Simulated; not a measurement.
# HgTe (P3_121): reference runs

Reference runs on HgTe: the cell as given and a disturbed copy.

All numbers are computed with an electronic-structure code; they aren't measurements. Logs are shortened: lines on timing, memory, paths and dates and some standing lists are left out, and cuts for length are marked.

## 1. The structure

Symmetry: P3_121, No. 152, trigonal system. The conventional cell has a = 4.655 Å, b = 4.655 Å, c = 10.423 Å, α = 90.00°, β = 90.00°, γ = 120.00°. Hg (site symmetry 2) has 2 Te at 2.72 Å as nearest neighbours. Te (site symmetry 2) has 2 Hg at 2.72 Å as nearest neighbours.

Measurements of this composition are mostly on another form, of space group No. 216.

## 2. Single point, PBE

input.yaml

```yaml
crystal:
  lattice:
    - [4.6554375016, 0.0, 0.0]
    - [-2.3277187508, 4.0317271421, 0.0]
    - [0.0, 0.0, 10.42318864]
  atoms:
    - { symbol: Hg, position: [0.68385847, 0.0, 0.3333333333] }
    - { symbol: Hg, position: [0.0, 0.68385847, 0.6666666667] }
    - { symbol: Hg, position: [0.31614153, 0.31614153, 0.0] }
    - { symbol: Te, position: [0.51442905, 0.0, 0.8333333333] }
    - { symbol: Te, position: [0.0, 0.51442905, 0.1666666667] }
    - { symbol: Te, position: [0.48557095, 0.48557095, 0.5] }
hamiltonian:
  xc: pbe
  pseudopotentials: { kind: paw }
kpoints:
  mp_grid: { grid: [7, 7, 3] }
scf:
  occupations: { method: fermi_dirac, width: 0.05 }
output:
  forces: true
  stress: true
  eigenvalues: true
```

Potentials or basis: built-in PAW.

Command:

```sh
> dft run input.yaml --threads 2 --pin off --max-ram 5120MiB --backend cpu --events-out ev --progress --plain --runs-dir out
```

The program printed:

```text
Warning: RAYON_NUM_THREADS=2 ignored (pool sized by the plan → 2); use --threads N
Engine: dft, x86_64-unknown-linux-gnu
Pseudopotentials: kind: paw
Pseudopotential: Hg, paw, valence charge 20, recommended cutoff 420 eV (normal), Hg.paw
Pseudopotential: Te, paw, valence charge 16, recommended cutoff 420 eV (normal), Te.paw
Functional definition: PBE
  parameter kappa = 0.804
  parameter beta = 0.06672455060314922
  exchange = pbe_x(kappa = kappa, mu = beta*pi^2/3)
  correlation = pbe_c(beta = beta)
Crystal: 6 atoms, lattice volume = 195.638 Å³
Basis set: ecut = 420 eV, 3809 PW (Γ), exchange–correlation on 64×64×144 points (8 copies of the dense FFT grid, shifted against one another)
Bands: 65, of which v1, the nominal top of the filled ones, is band 54 counted from 1 (53 counted from 0)
Symmetry: 6 space group operations
Space group: P3121 (ITA 152), of the structure as read, at distance tolerance 5.8e-5 Å
k-points: 20 of 147 (time reversal used)
Non-local potential: Hg, projectors of the file, l = 0: 3, l = 1: 2, l = 2: 2, l = 3: 1
Non-local potential: Te, projectors of the file, l = 0: 2, l = 1: 2, l = 2: 2, l = 3: 2
PAW form: soft (Blöchl's): semilocal exchange-correlation on the pseudo side does not see the compensation charge
PAW one-centre angular grid: Hg, 590 points (default); XC on 64 Gauss nodes
PAW one-centre angular grid: Te, 590 points (default); XC on 64 Gauss nodes
Initial density: superposition of atomic densities (neutral atoms: chi_scale 0, normalization atom), corrected by the library's trained network
Initial wavefunctions: pseudopotential atomic-orbital guess
Functional: x = pbe(κ = 0.804, μ = 0.2195149727645171), c = pbe(β = 0.06672455060314922)
SCF iter   1: F=—  HF=-62380.886869 eV  |F-HF|=—  |Δ(HF+E_count)|=         —  Δρ=1.17e-3  dr2=2.92e-3  ethr=1.77e-3  ⟨swp⟩=6.7  Hψ=5140  notcnv=0  defer=18
preconditioner: auto → Resta (q_TF=auto, 2.471 Å⁻¹)  ε∞=4.8  [insulator: Δε(μ)=0.675 eV  Ē_g=10.021 eV  σ=0.050 eV  W_gap=1.00  n_scr=50 (ndim 8)  ℏωp=19.5 eV  f_vac=0.071  D(μ)=0.00/eV (n_scr^D=0)  ε∞_Penn≈4.8]
SCF iter   2: F=—  HF=-62380.888767 eV  |F-HF|=—  |Δ(HF+E_count)|=   1.90e-3  Δρ=6.04e-4  dr2=5.71e-4  ethr=2.70e-6  ⟨swp⟩=3.1  Hψ=2625  notcnv=0  defer=45
SCF iter   3: F=—  HF=-62380.889213 eV  |F-HF|=—  |Δ(HF+E_count)|=   4.46e-4  Δρ=2.12e-4  dr2=9.80e-5  ethr=5.29e-7  ⟨swp⟩=2.5  Hψ=1920  notcnv=0  defer=27
automatic band count: iteration 3 solves 64 bands in place of 65: the levels show a gap, and the empty bands left out lie too high to hold charge; the band table lists the bands solved (type scf.n_extra_bands for more)
SCF iter   4: F=—  HF=-62380.889440 eV  |F-HF|=—  |Δ(HF+E_count)|=   2.27e-4  Δρ=5.36e-5  dr2=6.98e-6  ethr=9.07e-8  ⟨swp⟩=2.0  Hψ=1787  notcnv=0  defer=27
SCF iter   5: F=—  HF=-62380.889444 eV  |F-HF|=—  |Δ(HF+E_count)|=   4.60e-6  Δρ=1.86e-5  dr2=8.16e-7  ethr=6.46e-9  ⟨swp⟩=2.0  Hψ=1782  notcnv=0  defer=27
SCF iter   6: F=-62380.889445 eV  HF=-62380.889445 eV  |F-HF|=2.10e-8  |Δ(HF+E_count)|=   5.70e-7  Δρ=4.84e-6  dr2=4.69e-8  ethr=9.26e-11  ⟨swp⟩=9.2  Hψ=5852  notcnv=0
SCF 1 converged in 6 iterations: F = -62380.889445 eV  dr2 = 4.69e-8
SCF converged after 6 iterations
Free energy (F): -62380.889445 eV
Harris-Foulkes:  -62380.889445 eV  (|F-HF|=2.10e-8)
Internal energy: -62380.889421 eV  (E = F + TS)
E sigma→0 (E₀):  -62380.889433 eV
Entropy (-TS):   -0.000024 eV (-0.004 meV/atom)
Fermi energy:    9.416909 eV
--- Per-component energies (eV) ---
  E_band       = -2255.380362
  E_kinetic    = 2350.846878
  E_local      = -13430.603685  (includes V_loc(G=0)·N_el)
  E_nonlocal   = -713.597013
  E_hartree    = 6550.023306
  E_xc         = -1032.848751
  E_vxc        = -1097.419450  (∫ρ·V_xc dr)
  E_paw        = -43820.509284  (= ΣΔE_a)
  E_vpaw       = -2464.647051  (= ΣTr[D̂ρ^β])
  E_aug_tail   = 0.002269  (compensation charges beyond the density's cutoff)
  E_ewald      = -12284.203141
  E_smearing   = -0.000024  (= −TS)
  E_closure    = -0.000000  (closes the sum)
  Σ components = -62380.889445   (vs F -62380.889445, Δ=0.00e0)
--- Forces (eV/Å), atoms counted from 1 ---
  atom   1  Hg    -0.02599745    -0.00000000     0.00000000
  atom   2  Hg     0.01299872    -0.02251445    -0.00000000
  atom   3  Hg     0.01299872     0.02251445     0.00000000
  atom   4  Te     0.14568922     0.00000000     0.00000000
  atom   5  Te    -0.07284461     0.12617057    -0.00000000
  atom   6  Te    -0.07284461    -0.12617057    -0.00000000
  max |Σ_I F_I| component: 5.55e-17 eV/Å
--- Stress (GPa, compression-positive) ---
        1.090647       0.000000      -0.000000
        0.000000       1.090647      -0.000000
       -0.000000       0.000000       0.967898
  P = ⅓ Tr σ = 1.0497 GPa (10.497 kbar)
--- Band table (eV; the first three rows and the last of 20) ---
  k-point 0: bands = ["-105.6880", "-105.6880", "-105.6880", "-54.2302", "-54.2302", "-54.2301", "-54.0961", "-54.0960", "-54.0960", "-54.0874", "-54.0874", "-54.0873", "-27.5432", "-27.5432", "-27.5420", "-27.5398", "-27.5397", "-27.5397", "-27.4484", "-27.4484", "-27.4483", "-27.4031", "-27.4030", "-27.4030", "-27.3887", "-27.3887", "-27.3885", "-2.7726", "-1.9305", "-1.9305", "1.8243", "1.8243", "2.0895", "2.1185", "2.1185", "2.2557", "2.3337", "2.3381", "2.3381", "2.5228", "2.5228", "2.5533", "2.5852", "2.5852", "2.6112", "4.5914", "4.5914", "7.2622", "7.4271", "7.8626", "7.8626", "8.8845", "8.9073", "8.9073", "9.7299", "11.2842", "11.2842", "12.2048", "12.2048", "13.0148", "13.6311", "13.6311", "14.3861", "15.6400"]
  k-point 1: bands = ["-105.6880", "-105.6880", "-105.6880", "-54.2303", "-54.2302", "-54.2302", "-54.0961", "-54.0961", "-54.0960", "-54.0874", "-54.0874", "-54.0873", "-27.5434", "-27.5427", "-27.5423", "-27.5398", "-27.5397", "-27.5397", "-27.4484", "-27.4484", "-27.4483", "-27.4031", "-27.4031", "-27.4030", "-27.3887", "-27.3886", "-27.3885", "-2.6645", "-2.3593", "-1.5665", "1.5374", "1.9874", "2.0507", "2.1367", "2.2067", "2.2709", "2.2810", "2.3346", "2.3567", "2.5172", "2.5376", "2.5449", "2.5649", "2.6071", "2.6150", "4.1961", "5.4022", "6.4483", "7.7437", "7.8166", "7.8667", "8.8094", "8.8469", "9.0578", "10.1785", "10.8945", "11.2709", "11.7916", "13.0925", "13.1315", "13.3477", "14.0528", "14.2063", "15.3404"]
  k-point 2: bands = ["-105.6880", "-105.6880", "-105.6880", "-54.2303", "-54.2303", "-54.2302", "-54.0961", "-54.0961", "-54.0960", "-54.0874", "-54.0874", "-54.0873", "-27.5432", "-27.5432", "-27.5419", "-27.5398", "-27.5397", "-27.5396", "-27.4484", "-27.4483", "-27.4483", "-27.4031", "-27.4030", "-27.4030", "-27.3888", "-27.3887", "-27.3884", "-2.6783", "-1.9165", "-1.8908", "1.8017", "1.8131", "2.1066", "2.1490", "2.1994", "2.2664", "2.3372", "2.3479", "2.3559", "2.5067", "2.5265", "2.5585", "2.5944", "2.6099", "2.6159", "4.5866", "4.6853", "6.2786", "7.1147", "7.7500", "7.9503", "8.2699", "8.6205", "8.9224", "10.1237", "11.2014", "11.4426", "12.0867", "12.5316", "13.3707", "13.6720", "13.8391", "14.4393", "15.4278"]
  k-point 19: bands = ["-105.6880", "-105.6880", "-105.6880", "-54.2303", "-54.2302", "-54.2302", "-54.0961", "-54.0961", "-54.0961", "-54.0874", "-54.0874", "-54.0874", "-27.5438", "-27.5426", "-27.5418", "-27.5398", "-27.5396", "-27.5394", "-27.4482", "-27.4481", "-27.4481", "-27.4030", "-27.4029", "-27.4029", "-27.3889", "-27.3886", "-27.3880", "-2.0514", "-1.9424", "-1.7176", "1.6148", "2.1266", "2.2207", "2.2309", "2.2626", "2.3235", "2.3577", "2.4125", "2.4829", "2.5597", "2.5680", "2.6087", "2.6261", "2.6770", "2.8343", "4.3080", "4.4445", "4.7830", "6.0640", "6.4887", "6.8682", "7.1217", "7.4740", "8.3470", "10.4602", "10.8961", "11.3401", "12.8451", "13.1280", "13.7282", "14.3034", "14.7096", "15.0456", "15.6577"]
```

It took 8.8 s on 2 threads of Intel Xeon at 2.70GHz, shared host; peak memory 0.56 GiB.

Results:

- Free energy: -62380.8894 eV
- Pressure: 1.0 GPa
- Largest force: 0.146 eV/Å
- Band gap on the k mesh: 0.67 eV, indirect (least direct gap 0.82 eV)

Forces in eV/Å, atoms in the order of the input:
```
Hg  -0.026  0.000  0.000
Hg   0.013 -0.023  0.000
Hg   0.013  0.023  0.000
Te   0.146  0.000  0.000
Te  -0.073  0.126  0.000
Te  -0.073 -0.126  0.000
```

Stress tensor (GPa, compression positive):
```
1.09 0.00 0.00
0.00 1.09 0.00
0.00 0.00 0.97
```

Levels at points of the mesh, in eV from the valence-band top:
```csv
k point,band 50,band 51,band 52,band 53,band 54,band 55,band 56,band 57,band 58,band 59
"(0.00, 0.00, 0.00)",-1.20,-1.20,-0.17,-0.15,-0.15,0.67,2.23,2.23,3.15,3.15
```

Caveat: odd divisions of the mesh miss points on the zone boundary, where band edges often lie, so the gap on the mesh can be too wide; spin-orbit coupling is left out, which moves the levels of the heavy elements.

## 3. Single point, PBE (atoms moved at random, drawn with an rms of 0.05 Å)

input.yaml

```yaml
crystal:
  lattice:
    - [4.6554375016, 0.0, 0.0]
    - [-2.3277187508, 4.0317271421, 0.0]
    - [0.0, 0.0, 10.42318864]
  atoms:
    - { symbol: Hg, position: [0.687002, 0.002993, 0.333623] }
    - { symbol: Hg, position: [-0.011572, 0.690598, 0.664266] }
    - { symbol: Hg, position: [0.307374, 0.317237, 0.003849] }
    - { symbol: Te, position: [0.512362, 0.000796, 0.831148] }
    - { symbol: Te, position: [0.00891, 0.533382, 0.166791] }
    - { symbol: Te, position: [0.485112, 0.483812, 0.49906] }
hamiltonian:
  xc: pbe
  pseudopotentials: { kind: paw }
kpoints:
  mp_grid: { grid: [7, 7, 3] }
scf:
  occupations: { method: fermi_dirac, width: 0.05 }
output:
  forces: true
  stress: true
  eigenvalues: true
  write_density: true
  write_potential: true
  elf: true
  volumetric_format: npy
```

Potentials or basis: built-in PAW.

Command:

```sh
> dft run input.yaml --threads 2 --pin off --max-ram 5120MiB --backend cpu --events-out ev --progress --plain --runs-dir out
```

Wall time 48 s (2 threads of Intel Xeon at 2.70GHz, shared host); peak memory 0.9 GiB.

Results (log left out):

- Free energy: -62380.8622 eV
- Pressure: 0.8 GPa
- Largest force: 0.523 eV/Å
- Band gap on the k mesh: 0.71 eV, indirect (least direct gap 0.83 eV)

Forces in eV/Å, atoms in the order of the input:
```
Hg  -0.052  0.178 -0.125
Hg   0.334  0.117  0.339
Hg   0.344 -0.129 -0.372
Te  -0.167  0.076  0.109
Te  -0.200 -0.076  0.242
Te  -0.259 -0.166 -0.193
```

Stress tensor (GPa, compression positive):
```
1.21 0.11 0.24
0.11 0.55 0.07
0.24 0.07 0.78
```

Levels at points of the mesh, in eV from the valence-band top:
```csv
k point,band 52,band 53,band 54,band 55,band 56,band 57
"(0.00, 0.00, 0.00)",-0.18,-0.14,-0.13,0.71,2.20,2.22
```

Caveat: odd divisions of the mesh miss points on the zone boundary, where band edges often lie, so the gap on the mesh can be too wide; spin-orbit coupling is left out, which moves the levels of the heavy elements. A k mesh can miss the band edges.
